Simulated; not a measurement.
CdTe, DFT, PBEsol, all-electron LAPW, scalar-relativistic, run on 1 thread of AMD EPYC 9R45 96-Core Processor (Zen 5) on a shared host.

The cell is the one relaxed in the Materials Project (mp-12779), not relaxed further here; entries there can be hypothetical. The listed cell was then made from it by scaling, straining or moving an atom.

Command: `dft run input.yaml --threads 1 --pin off --max-ram 6144MiB --backend cpu --events-out ev --progress --plain --runs-dir out`

```yaml
crystal:
  lattice:
    - [4.6177711617, 0.0, 0.0]
    - [-2.3088855808, 3.9991071349, 0.0]
    - [0.0, 0.0, 7.5770057955]
  atoms:
    - { symbol: Cd, position: [0.3333333333, 0.6666666667, 0.00036456] }
    - { symbol: Cd, position: [0.6666666667, 0.3333333333, 0.50036456] }
    - { symbol: Te, position: [0.3333333333, 0.6666666667, 0.37463544] }
    - { symbol: Te, position: [0.6666666667, 0.3333333333, 0.87463544] }
kpoints:
  mp_grid: { grid: [8, 8, 4] }
  band_path:
    path:
      - [0.0, 0.0, 0.0]
      - [0.5, 0.0, 0.0]
      - [0.3333333333, 0.3333333333, 0.0]
      - [0.0, 0.0, 0.0]
      - [0.0, 0.0, 0.5]
      - [0.5, 0.0, 0.5]
      - [0.3333333333, 0.3333333333, 0.5]
      - [0.0, 0.0, 0.5]
      - [0.5, 0.0, 0.5]
    npoints: 5
scf:
  occupations: { method: fermi_dirac, width: 0.01 }
hamiltonian:
  xc: pbesol
  pseudopotentials: { kind: all_electron, lapw: { basis_error: 0.0005 } }
output:
  forces: true
  stress: true
  eigenvalues: true
```

(1) How large is the problem that the program sets up?

(2) About how long does it take, and how much memory does it use?

Answers

(1) 30 irreducible k-points, 1389 plane waves at Γ, 53 bands.

(2) 34 s of wall time for 9 SCF iterations, with a peak of 0.63 GiB. Times on shared machines scatter by tens of per cent.
